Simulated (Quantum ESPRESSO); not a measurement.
# Pa (I4/mmm) in Quantum ESPRESSO: equation of state

Aim: energy against volume of Pa in PBE, for its equilibrium volume and stiffness.

Everything below comes from runs of Quantum ESPRESSO 7.5. Logs are shortened: lines on timing, memory, paths and dates and some standing lists are left out, and cuts for length are marked.

## Step 1: Starting point

It takes space group I4/mmm (No. 139, tetragonal). Conventional cell: a = 3.925 Å, b = 3.925 Å, c = 3.238 Å, α = 90.00°, β = 90.00°, γ = 90.00°. Pa (site symmetry 4/mmm) is surrounded by 10 Pa at 3.21 to 3.24 Å.

## Step 2: Single point, PBE, 23.94 Å³/atom

Contents of pw.in:

```
&CONTROL
  calculation = 'scf'
  prefix = 'pwscf'
  outdir = './tmp'
  pseudo_dir = './pseudo'
  tprnfor = .true.
  tstress = .true.
  disk_io = 'nowf'
/
&SYSTEM
  ibrav = 0
  nat = 1
  ntyp = 1
  ecutwfc = 82
  nbnd = 18
  occupations = 'smearing'
  smearing = 'fd'
  degauss = 0.00367493
/
&ELECTRONS
  conv_thr = 2d-10
  electron_maxstep = 120
  mixing_beta = 0.5
/
ATOMIC_SPECIES
Pa   231.0359 Pa.upf
CELL_PARAMETERS angstrom
  -1.9359764783    1.9359764783    1.5971189393
   1.9359764783   -1.9359764783    1.5971189393
   1.9359764783    1.9359764783   -1.5971189393
ATOMIC_POSITIONS crystal
Pa     0.0000000000    0.0000000000    0.0000000000
K_POINTS automatic
11 11 11 0 0 0
```

Potentials or basis: unnamed-code NC SR PBE actinides with PseudoDojo.

Run with:

```console
$ OMP_NUM_THREADS=1 pw.x -in pw.in > pw.out
```

pw.out:

```text
[... set-up lines left out ...]
     Self-consistent Calculation

     iteration #  1     ecut=    82.00 Ry     beta= 0.50
     Davidson diagonalization with overlap
     ethr =  1.00E-02,  avg # of iterations =  2.0

     total energy              =    -386.52701640 Ry
     estimated scf accuracy    <       0.40041971 Ry

     iteration #  2     ecut=    82.00 Ry     beta= 0.50
     Davidson diagonalization with overlap
     ethr =  1.74E-03,  avg # of iterations =  2.7

     total energy              =    -386.62720053 Ry
     estimated scf accuracy    <       0.01477425 Ry

     iteration #  3     ecut=    82.00 Ry     beta= 0.50
     Davidson diagonalization with overlap
     ethr =  6.42E-05,  avg # of iterations =  4.9

     total energy              =    -386.63262166 Ry
     estimated scf accuracy    <       0.00052355 Ry

     iteration #  4     ecut=    82.00 Ry     beta= 0.50
     Davidson diagonalization with overlap
     c_bands:  1 eigenvalues not converged
     c_bands:  3 eigenvalues not converged
     c_bands:  1 eigenvalues not converged
     ethr =  2.28E-06,  avg # of iterations =  5.2

     total energy              =    -386.63270081 Ry
     estimated scf accuracy    <       0.00003114 Ry

     iteration #  5     ecut=    82.00 Ry     beta= 0.50
     Davidson diagonalization with overlap
     c_bands:  1 eigenvalues not converged
     ethr =  1.35E-07,  avg # of iterations =  3.0

     total energy              =    -386.63270503 Ry
     estimated scf accuracy    <       0.00000184 Ry

     iteration #  6     ecut=    82.00 Ry     beta= 0.50
     Davidson diagonalization with overlap
     ethr =  7.98E-09,  avg # of iterations =  3.4

     total energy              =    -386.63270535 Ry
     estimated scf accuracy    <       0.00000005 Ry

     iteration #  7     ecut=    82.00 Ry     beta= 0.50
     Davidson diagonalization with overlap
     ethr =  2.38E-10,  avg # of iterations =  4.5

     total energy              =    -386.63270538 Ry
     estimated scf accuracy    <          8.4E-09 Ry

     iteration #  8     ecut=    82.00 Ry     beta= 0.50
     Davidson diagonalization with overlap
     ethr =  3.65E-11,  avg # of iterations =  3.6

     total energy              =    -386.63270538 Ry
     estimated scf accuracy    <          7.8E-10 Ry

     iteration #  9     ecut=    82.00 Ry     beta= 0.50
     Davidson diagonalization with overlap
     ethr =  3.37E-12,  avg # of iterations =  3.8

     total energy              =    -386.63270538 Ry
     estimated scf accuracy    <          2.0E-10 Ry

     iteration # 10     ecut=    82.00 Ry     beta= 0.50
     Davidson diagonalization with overlap
     ethr =  8.79E-13,  avg # of iterations =  3.6

     End of self-consistent calculation

     Number of k-points >= 100: set verbosity='high' to print the bands.

     the Fermi energy is    25.4211 ev

!    total energy              =    -386.63270538 Ry
     estimated scf accuracy    <          2.0E-11 Ry
     smearing contrib. (-TS)   =      -0.00145386 Ry
     internal energy E=F+TS    =    -386.63125152 Ry

     The total energy is F=E-TS. E is the sum of the following terms:
     one-electron contribution =    -133.59569390 Ry
     hartree contribution      =      68.79792551 Ry
     xc contribution           =     -41.71771818 Ry
     ewald contribution        =    -280.11576496 Ry

     convergence has been achieved in  10 iterations

     Forces acting on atoms (cartesian axes, Ry/au):

     atom    1 type  1   force =     0.00000000    0.00000000    0.00000000

     Total force =     0.000000     Total SCF correction =     0.000000

     Computing stress (Cartesian axis) and pressure

          total   stress  (Ry/bohr**3)                   (kbar)     P=       33.37
   0.00029617   0.00000000   0.00000000           43.57        0.00        0.00
   0.00000000   0.00029617  -0.00000000            0.00       43.57       -0.00
   0.00000000   0.00000000   0.00008829            0.00        0.00       12.99

=------------------------------------------------------------------------------=
   JOB DONE.
=------------------------------------------------------------------------------=
```

It took 86 s on 1 thread of AMD EPYC 7R43 (Zen 3), shared host; peak memory 0.14 GiB.

Results:

* Free energy: -5260.4059 eV
* Pressure: 3.3 GPa
* Band gap on the k mesh: none (metal or under the smearing width)

Caveat: spin-orbit coupling is left out, which moves the levels of the heavy elements.

## Step 3: Single point, PBE, 24.44 Å³/atom

pw.in: that of step 2 with these lines changed.

```diff
@@ -27,5 +27,5 @@
 CELL_PARAMETERS angstrom
-  -1.9359764783    1.9359764783    1.5971189393
-   1.9359764783   -1.9359764783    1.5971189393
-   1.9359764783    1.9359764783   -1.5971189393
+  -1.9493284622    1.9493284622    1.6081339008
+   1.9493284622   -1.9493284622    1.6081339008
+   1.9493284622    1.9493284622   -1.6081339008
 ATOMIC_POSITIONS crystal
```

Potentials or basis: unnamed-code NC SR PBE actinides with PseudoDojo.

Run with:

```console
$ OMP_NUM_THREADS=1 pw.x -in pw.in > pw.out
```

Run time: 79 s. Hardware: 1 thread of AMD EPYC 7R43 (Zen 3), shared host; peak memory 0.13 GiB.

The run converged. Its results:

* Free energy: -5260.4129 eV
* Pressure: 1.2 GPa
* Band gap on the k mesh: none (metal or under the smearing width)

Caveat: spin-orbit coupling is left out, which moves the levels of the heavy elements.

## Step 4: Single point, PBE, 24.94 Å³/atom

pw.in: that of step 3 with these lines changed.

```diff
@@ -27,5 +27,5 @@
 CELL_PARAMETERS angstrom
-  -1.9493284622    1.9493284622    1.6081339008
-   1.9493284622   -1.9493284622    1.6081339008
-   1.9493284622    1.9493284622   -1.6081339008
+  -1.9625000000    1.9625000000    1.6190000000
+   1.9625000000   -1.9625000000    1.6190000000
+   1.9625000000    1.9625000000   -1.6190000000
 ATOMIC_POSITIONS crystal
```

Run with:

```console
$ OMP_NUM_THREADS=1 pw.x -in pw.in > pw.out
```

Run time: 84 s. Hardware: 1 thread of AMD EPYC 7R43 (Zen 3), shared host; peak memory 0.14 GiB.

The run converged. Its results:

* Free energy: -5260.4134 eV
* Pressure: -0.8 GPa
* Band gap on the k mesh: none (metal or under the smearing width)

Caveat: spin-orbit coupling is left out, which moves the levels of the heavy elements.

## Step 5: Single point, PBE, 25.44 Å³/atom

pw.in: that of step 4 with these lines changed.

```diff
@@ -27,5 +27,5 @@
 CELL_PARAMETERS angstrom
-  -1.9625000000    1.9625000000    1.6190000000
-   1.9625000000   -1.9625000000    1.6190000000
-   1.9625000000    1.9625000000   -1.6190000000
+  -1.9754970675    1.9754970675    1.6297221668
+   1.9754970675   -1.9754970675    1.6297221668
+   1.9754970675    1.9754970675   -1.6297221668
 ATOMIC_POSITIONS crystal
```

Run with:

```console
$ OMP_NUM_THREADS=1 pw.x -in pw.in > pw.out
```

Run time: 91 s. Hardware: 1 thread of AMD EPYC 7R43 (Zen 3), shared host; peak memory 0.14 GiB.

The run converged. Its results:

| Property | Result |
| --- | --- |
| Free energy | -5260.4080 eV |
| Pressure | -2.6 GPa |
| Band gap on the k mesh | none (metal or under the smearing width) |

Caveat: spin-orbit coupling is left out, which moves the levels of the heavy elements.

## Step 6: Single point, PBE, 25.94 Å³/atom

pw.in: that of step 5 with these lines changed.

```diff
@@ -27,5 +27,5 @@
 CELL_PARAMETERS angstrom
-  -1.9754970675    1.9754970675    1.6297221668
-   1.9754970675   -1.9754970675    1.6297221668
-   1.9754970675    1.9754970675   -1.6297221668
+  -1.9883253300    1.9883253300    1.6403050748
+   1.9883253300   -1.9883253300    1.6403050748
+   1.9883253300    1.9883253300   -1.6403050748
 ATOMIC_POSITIONS crystal
```

Potentials or basis: unnamed-code NC SR PBE actinides with PseudoDojo.

Run with:

```console
$ OMP_NUM_THREADS=1 pw.x -in pw.in > pw.out
```

Wall time 96 s (1 thread of AMD EPYC 7R43 (Zen 3), shared host); peak memory 0.14 GiB.

Results (log left out):

| Item | Value |
| --- | --- |
| Free energy | -5260.3972 eV |
| Pressure | -4.3 GPa |
| Band gap on the k mesh | none (metal or under the smearing width) |

Caveat: spin-orbit coupling is left out, which moves the levels of the heavy elements.

## Step 7: Single point, PBE, 26.44 Å³/atom

pw.in: that of step 6 with these lines changed.

```diff
@@ -27,5 +27,5 @@
 CELL_PARAMETERS angstrom
-  -1.9883253300    1.9883253300    1.6403050748
-   1.9883253300   -1.9883253300    1.6403050748
-   1.9883253300    1.9883253300   -1.6403050748
+  -2.0009901640    2.0009901640    1.6507531595
+   2.0009901640   -2.0009901640    1.6507531595
+   2.0009901640    2.0009901640   -1.6507531595
 ATOMIC_POSITIONS crystal
```

Run with:

```console
$ OMP_NUM_THREADS=1 pw.x -in pw.in > pw.out
```

Wall time 1.7 min (1 thread of AMD EPYC 7R43 (Zen 3), shared host); peak memory 0.14 GiB.

The run converged. Its results:

```
Free energy            : -5260.3814 eV
Pressure               : -5.8 GPa
Band gap on the k mesh : none (metal or under the smearing width)
```

Caveat: spin-orbit coupling is left out, which moves the levels of the heavy elements.

## Step 8: Equation of state, PBE

No new run: the results of the series are fitted here.

What came out:

| Item | Value |
| --- | --- |
| Equilibrium volume | 24.73 Å³/atom |
| Bulk modulus at fixed shape and positions | 98 GPa |
| Pressure derivative of the bulk modulus | 3.5 |

Energy against volume, from the lowest point:
```
volume (Å³/atom)  energy (meV/atom)
          23.944               7.51
          24.443               0.51
          24.942               0.00
          25.441               5.42
          25.939              16.26
          26.438              32.03
```

Caveat: the cell was scaled at fixed shape and fractional positions, which overstates the stiffness of a crystal with free parameters, most of all of layers and chains; spin-orbit coupling is left out, which moves the levels of the heavy elements.
